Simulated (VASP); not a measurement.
Runs of VASP 6.6.1 on TbCu. Symmetry: Pm-3m, No. 221, cubic system. The conventional cell has a = 3.456 Å, b = 3.456 Å, c = 3.456 Å, α = 90.00°, β = 90.00°, γ = 90.00°. Around Tb (site symmetry m-3m) lie 8 Cu at 2.99 Å. Cu (site symmetry m-3m) is surrounded by 8 Tb at 2.99 Å. The cell comes from a database or a generator and needn't be the stable form of this composition.

```tsv
level	U	gap on the mesh (eV)	pressure (GPa)	moment (μB)
PBE+U	Cu d U = 6 eV, Tb f U = 6 eV	none	(b)	6.16
PBE	-	none	3.0	5.94
PBE+U	Cu d U = 5 eV, Tb f U = 5 eV	none	(c)	6.06
PBE+U	Cu d U = 8 eV, Tb f U = 8 eV	none	4.0	6.24
PBE+U	Cu d U = 2 eV, Tb f U = 2 eV	none	3.0	(a)
PBE+U	Cu d U = 4 eV, Tb f U = 4 eV	none	3.3	6.11
```

Alike in all rows: task single point; potentials or basis VASP PAW PBE potentials, release 64 (Tb, Cu); spin collinear, ferromagnetic start; cell as given; k mesh 6 × 6 × 6; cutoff (eV) 520; smearing fermi-dirac 0.05 eV.

Task: Fill in the values left out.

Result: (a) 6.03; (b) 2.4; (c) 2.6.

Caveats: the magnetic or orbital state may not be the lowest; spin-orbit coupling is left out, which moves the levels of the heavy elements; without U or exact exchange the f levels are misplaced, which can close gaps and shift moments and volumes (some runs).

A k mesh can miss the band edges, and the runs leave out spin-orbit coupling on Tb.

A gap of «none» marks a metal or a gap under the smearing width.

Wall-clock times with 2 atoms in the input: PBE single point, 3.8 min; PBE+U single point (5 runs), 6.1 to 10 min each. They ran on one MPI rank of AMD EPYC 7571. Launch command: `mpirun -np 1 vasp_std > vasp.out`. This isn't a like-for-like benchmark. The hosts were shared with other jobs.
